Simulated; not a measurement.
# Al3GaN4: the cost of one run

Computed with an electronic-structure code (DFT PBE, scalar-relativistic, plane waves, PAW, unless a step's input says otherwise).

16 further runs of the same task are left out: 16 set aside as unsound or not needed.

### 1 The system as given

Symmetry: P-43m, No. 215, cubic system. Conventional cell: a = 4.439 Å, b = 4.439 Å, c = 4.439 Å, α = 90.00°, β = 90.00°, γ = 90.00°. Al (site symmetry -42m) is surrounded by 4 N at 1.91 Å. Ga (site symmetry -43m) has 4 N at 1.97 Å as nearest neighbours. N (site symmetry 3m) is surrounded by 3 Al at 1.91 Å and 1 Ga at 1.97 Å.

Coordinates:

```
CELL_PARAMETERS angstrom
4.43859 0.00000 0.00000
0.00000 4.43859 0.00000
0.00000 0.00000 4.43859
ATOMIC_POSITIONS crystal
Al 0.50000 0.50000 0.00000
Al 0.50000 0.00000 0.50000
Al 0.00000 0.50000 0.50000
Ga 0.00000 0.00000 0.00000
N 0.74405 0.74405 0.25595
N 0.74405 0.25595 0.74405
N 0.25595 0.74405 0.74405
N 0.25595 0.25595 0.25595
```

It goes back to an entry of the Materials Project, which need not be the stable form.

This cell was relaxed beforehand with the same method: volume 10.93 Å³/atom, gap on the mesh 3.31 eV.

### 2 What is varied

The energy is mapped over two homogeneous strains (x along [1 0 0], y along [0 1 0], z along [0 0 1] of the conventional cell).

- equal engineering shear yz, xz and xy: 7 values from −11.0 to 11.0 %
- equal normal strain along x, y and z: 7 values from −3 to 3 %

Nothing else is relaxed (fractional coordinates fixed). Energies count from the relaxed crystal. Points are written as (first, second).

### 3 Point (−11.0 %, 2 %)

File input.yaml:

```yaml
crystal:
  lattice:
    - [4.5273574075, -0.2441222131, -0.2441222131]
    - [-0.2441222131, 4.5273574075, -0.2441222131]
    - [-0.2441222131, -0.2441222131, 4.5273574075]
  atoms:
    - { symbol: Al, position: [0.5, 0.5, 0.0] }
    - { symbol: Al, position: [0.5, 0.0, 0.5] }
    - { symbol: Al, position: [0.0, 0.5, 0.5] }
    - { symbol: Ga, position: [0.0, 0.0, 0.0] }
    - { symbol: "N", position: [0.7440500565, 0.7440500565, 0.2559499435] }
    - { symbol: "N", position: [0.7440500565, 0.2559499435, 0.7440500565] }
    - { symbol: "N", position: [0.2559499435, 0.7440500565, 0.7440500565] }
    - { symbol: "N", position: [0.2559499435, 0.2559499435, 0.2559499435] }
basis:
  ecutwfc: 520.0
kpoints:
  mp_grid: { grid: [6, 6, 6] }
hamiltonian:
  xc: pbe
scf:
  occupations: { method: gaussian, width: 0.05 }
output:
  forces: true
  stress: true
  eigenvalues: true
```

Launch:

```
$ dft run input.yaml --threads 2 --pin off --max-ram 4096MiB --backend cpu --events-out ev --progress --plain --runs-dir out
```

**Question.** How long does this run take on 2 threads of Intel Xeon at 2.50GHz (Skylake/Cascade Lake), shared host, and how much memory does it need?

About 8.7 s, with a peak of 0.42 GiB.
